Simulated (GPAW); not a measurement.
# Cu (Cmcm) in GPAW: equation of state

How stiff is Cu in PBE, and what volume does it want? The cell is scaled to several volumes.

All numbers are computed with GPAW 26.7.0; they aren't measurements. Logs are shortened: lines on timing, memory, paths and dates and some standing lists are left out, and cuts for length are marked. The log counts tension as positive stress, the text compression.

**1. The crystal as given**

Symmetry: Cmcm, No. 63, orthorhombic system. Conventional cell: a = 2.437 Å, b = 7.953 Å, c = 2.475 Å, α = 90.00°, β = 90.00°, γ = 90.00°. Around Cu (site symmetry m2m) lie 10 Cu at 2.44 to 2.54 Å.

This isn't the form of Cu at room conditions, which is fcc.

**2. Equation of state, PBE**

The input, run.py:

```python
from ase.eos import EquationOfState
from ase.io import Trajectory, read
from ase.units import GPa
from gpaw import GPAW, PW

atoms = read('POSCAR')

traj = Trajectory('eos.traj', 'w')
volumes, energies = [], []
for x in [0.94, 0.96, 0.98, 1.0, 1.02, 1.04, 1.06]:
    a = atoms.copy()
    a.set_cell(atoms.cell * x**(1 / 3), scale_atoms=True)
    calc = GPAW(mode=PW(600),
                xc='PBE',
                kpts={'size': (11, 11, 11), 'gamma': True},
                occupations={'name': 'fermi-dirac', 'width': 0.05},
                nbands=23,
                convergence={'density': 1e-05, 'energy': 1e-05},
                maxiter=150,
                txt=f'eos-{x:.2f}.txt')
    a.calc = calc
    energies.append(a.get_potential_energy(force_consistent=True))
    volumes.append(a.get_volume())
    p = -a.get_stress()[:3].mean() / GPa
    calc.write(f'eos-{x:.2f}.gpw')
    traj.write(a)
    print(f'{x:.2f} {volumes[-1]:10.4f} A^3 {energies[-1]:14.6f} eV {p:9.3f} GPa', flush=True)

v0, e0, B = EquationOfState(volumes, energies, eos='birchmurnaghan').fit()
print(f'V0 = {v0:.4f} A^3, E0 = {e0:.6f} eV, B0 = {B / GPa:.2f} GPa')
```

The input, POSCAR:

```
Cu
1.0
    1.2184636900     -3.9763780104      0.0000000000
    1.2184636900      3.9763780104      0.0000000000
    0.0000000000      0.0000000000      2.4754955235
Cu
2
Direct
    0.8661333500      0.1338666500      0.7500000000
    0.1338666500      0.8661333500      0.2500000000
```

Potentials or basis: GPAW PAW data sets (gpaw-data 1.2.1), pw.

The run is started by

```sh
> OMP_NUM_THREADS=1 python run.py
```

Standard output:

```text
__  _  _
 | _ |_)|_||  |
 |__||  | ||/\| - 26.7.0

Input parameters:
  mode=PW(ecut=600.0),
  convergence={'density': 1e-05, 'energy': 1e-05},
  kpts=MonkhorstPack(size=(11, 11, 11), gamma=True),
  maxiter=150,
  nbands=23,
  occupations=Occupations(name='fermi-dirac', width=0.05),
  xc=XC(name='PBE')

Diagonalizing LCAO Hamiltonian
Converting LCAO to pw mode

           Cu

       Cu

Atoms  # Å, Bohr magnetons
|   | symbol |        x |         y |        z |    initial magnetic moments |
|---|--------|----------|-----------|----------|-----------------------------|
| 0 |     Cu | 1.193590 | -2.852329 | 1.818721 | ( 0.0000,  0.0000,  0.0000) |
| 1 |     Cu | 1.193590 |  2.852329 | 0.606240 | ( 0.0000,  0.0000,  0.0000) |

Unit cell  # Å
| periodic |        x |         y |        z |  lengths |     angles |
|----------|----------|-----------|----------|----------|------------|
|      yes | 1.193590 | -3.895205 | 0.000000 | 4.073976 |  90.000000 |
|      yes | 1.193590 |  3.895205 | 0.000000 | 4.073976 |  90.000000 |
|      yes | 0.000000 |  0.000000 | 2.424961 | 2.424961 | 145.927198 |

Number of symmetries: 4
Symmetry operations  # r_c * U_cc + t_c -> r_c
|   | kind |            matrix            |
|---|------|------------------------------|
| 0 |  E   |  1, 0, 0,  0, 1, 0,  0, 0, 1 |
| 1 |  C2  |  0, 1, 0,  1, 0, 0,  0, 0,-1 |
| 2 |  σ   |  0,-1, 0, -1, 0, 0,  0, 0, 1 |
| 3 |  i   | -1, 0, 0,  0,-1, 0,  0, 0,-1 |

BZ-sampling:
  Number of BZ points: 1331
  Number of IBZ points: 366

  Monkhorst-Pack size: [11, 11, 11]
  Monkhorst-Pack shift: [0, 0, 0]

K-points  # in reciprocal-cell coordinates
|     |                                coordinates |     weight |
|-----|--------------------------------------------|------------|
|   0 | (  0.00000000,   0.00000000,   0.00000000) | 0.00075131 |
|   1 | (  0.00000000,   0.00000000,   0.09090909) | 0.00150263 |
|   2 | (  0.00000000,   0.00000000,   0.18181818) | 0.00150263 |
|   3 | (  0.00000000,   0.00000000,   0.27272727) | 0.00150263 |
|   4 | (  0.00000000,   0.00000000,   0.36363636) | 0.00150263 |
|   5 | (  0.00000000,   0.00000000,   0.45454545) | 0.00150263 |
|   6 | (  0.09090909,  -0.09090909,  -0.45454545) | 0.00150263 |
|   7 | (  0.09090909,  -0.09090909,  -0.36363636) | 0.00150263 |
|   8 | (  0.09090909,  -0.09090909,  -0.27272727) | 0.00150263 |
|   9 | (  0.09090909,  -0.09090909,  -0.18181818) | 0.00150263 |
| ... |                                            |            |
| 365 | (  0.45454545,   0.45454545,   0.45454545) | 0.00300526 |

Plane wave coefficients: 768
Cutoff: 600.0 eV

Spin-components: 1 (collinear spins)
Bands:           23
Projectors:      12
Spin-degeneracy: 2
Datatype:        complex128

Parallelization:
  kpt:    1
  domain: 1
  band:   1

Density:
  Valence electrons: 22.0
  Components: 1
  Grid points: [24 24 14]
  Charge: 0.0  # |e|

Potential:
  Grid points: [24 24 14]

species:
  Cu:
    name:    Copper
    Z:       29.0
    valence: 11
    core:    18
    charge:  0.0  # [|e|]
    compensation charges:
      type: gauss
      rc: 0.33  # [Å]
      lmax: 2
    cutoffs:
      filter: 2.06  # [Å]
      core: 2.43  # [Å]
    projectors
    | kind |    occ | energy [eV] | rcut [Å] |
    |------|--------|-------------|----------|
    |   4s |  1.000 |      -4.609 |    1.164 |
    |   4p |  0.000 |      -0.698 |    1.164 |
    |   3d | 10.000 |      -5.039 |    1.058 |
    |    s |        |      22.603 |    1.164 |
    |    p |        |      26.513 |    1.164 |
    |    d |        |      22.172 |    1.058 |

    Using partial waves for Cu as LCAO basis

Reference energy: -90042.903682  # eV

eigensolver:
  PPCG
  Converge bands: occupied
  niter=2

density mixing:
  MSR1-Mixer
  Pratt-step length: 0.05
  Maximum mixing coefficient: 0.75
  Old densities: 10
  SVD Regularization: 0.005
  Good broyden scale: 1.0
  Trust region scale: 1.0
  Backstep threshold: 4.0
  History deletion threshold: 6.0
  Fourier metric: weight=20.0, sigma=0.015

occupation numbers:
  Fermi-Dirac:
    width: 0.0500  # eV

poisson solver:
  ecut: 4800.0  # eV

xc functional:
  name: PBE with 2 nearest neighbor stencil

convergence criteria:
- Maximum integral of absolute [dens]ity change: 1e-05 electrons / valence electron
- Maximum [total energy] change in last 3 cyles: 1e-05 eV / valence electron
- Maximum integral of absolute [eigenst]ate change: 4e-08 eV^2 / valence electron
maximum number of iterations: 150

SCF iterations
|iter     | |      energy | eigst |  dens |
|---------|-|-------------|-------|-------|
|iter:   1| |   -8.791396 | -0.26 |       |
|iter:   2| |   -8.088515 | -2.64 | -0.90 |
|iter:   3| |   -6.958348 | -1.70 | -1.00 |
|iter:   4| |   -6.934067 | -3.75 | -1.80 |
|iter:   5| |   -6.918745 | -3.34 | -1.97 |
|iter:   6| |   -6.918657 | -4.80 | -2.92 |
|iter:   7| |   -6.918670c| -6.15 | -3.55 |
|iter:   8| |   -6.918668c| -6.38 | -3.70 |
|iter:   9| |   -6.918668c| -7.51c| -4.71 |
|iter:  10| |   -6.918668c| -7.91c| -5.11c|

Converged in 10 steps
Energy contributions relative to reference atoms: (reference = -90042.903682)

Energy contributions:
  Kinetic:         -16.056923
  Coulomb:          12.454030
  Zero:              0.113852
  External:          0.000000
  Xc:               -3.427772
  Entropy:          -0.003709
  Spinorbit:         0.000000
  ----------------------------
  Free energy:      -6.920522
  Extrapolated:     -6.918668

dipole moment: (-0.000001, -0.000000, -0.000001)  # |e|*Ang

Fermi level: 8.690
Eigenvalues  # (at kpt = [0.000, 0.000, 0.000])
| band index |      eig [eV] | occ [0-2] |
|------------|---------------|-----------|
|          0 |        -1.074 |     2.000 |
|        ... |               |           |
|          4 |         5.461 |     2.000 |
|          5 |         5.747 |     2.000 |
|          6 |         6.209 |     2.000 |
|          7 |         6.547 |     2.000 |
|          8 |         6.762 |     2.000 |
|          9 |         6.915 |     2.000 |
[... 8 lines left out ...]
|         18 |        32.140 |     0.000 |
|         19 |        33.386 |     0.000 |
|        ... |               |           |
|         22 |        38.517 |     0.000 |

No gap
No difference between direct/indirect transitions

Stress tensor  # eV/Ang^3
|         x |         y |         z |
|-----------|-----------|-----------|
| -0.117980 |  0.000000 |  0.000000 |
|  0.000000 | -0.122077 |  0.000000 |
|  0.000000 |  0.000000 | -0.130122 |

# Writing to eos-0.94.gpw (mode='')
```

Run time: 18 min. Hardware: 1 thread of Arm Neoverse V1, shared host; peak memory 0.34 GiB.

Results:

| Item | Value |
| --- | --- |
| Equilibrium volume | 12.70 Å³/atom (rough: see the caveat) |
| Bulk modulus at fixed shape and positions | 125 GPa (rough) |

Energy against volume, from the lowest point:
```csv
volume (Å³/atom),energy (meV/atom)
11.274,78.90
11.514,52.28
11.754,31.88
11.994,17.03
12.234,7.09
12.474,1.58
12.714,0.00
```

Caveat: with these Cu and Au data sets, volumes or pressures lay over 1.5 % or 2 GPa off other programs in two to four cells of ten; the minimum lies near or beyond the end of the volumes run; the cell was scaled at fixed shape and fractional positions, which overstates the stiffness of a crystal with free parameters, most of all of layers and chains; the program warned that so skewed a cell can give wrong results.
